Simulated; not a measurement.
B2W:

```
W B
1.0
     3.02000    0.00000    0.00000
    -1.51000    2.61540    0.00000
     0.00000    0.00000    3.05000
W B
1 2
Direct
  0.00000 0.00000 0.00000
  0.66667 0.33333 0.50000
  0.33333 0.66667 0.50000
```

Base run:

| Property | Result |
| --- | --- |
| Program | unnamed code |
| Functional | r2SCAN |
| Potentials or basis | all-electron LAPW, scalar-relativistic |
| Cutoff | 285 eV (chosen from the basis error) |
| Basis error allowed | 0.002 eV/atom |
| k mesh | 10 × 10 × 9 |
| Occupations | fermi-dirac, width 0.05 eV |
| Spin | no spin polarisation |

Its results: pressure 32.5 GPa.

Problem. The run is repeated on the same cell with these changes: functional from r2SCAN to PBEsol. What comes out?

Solution. Pressure 29.6 GPa.

Caveats: the pressure on the cell as given is tens of GPa.

Wall times with 3 atoms in the input: PBEsol band structure, 18 s; r2SCAN band structure, 18 s. They ran on 2 threads of Arm Neoverse V1. Each time covers all that its run computed. The hosts were shared with other jobs. The program was a development build.
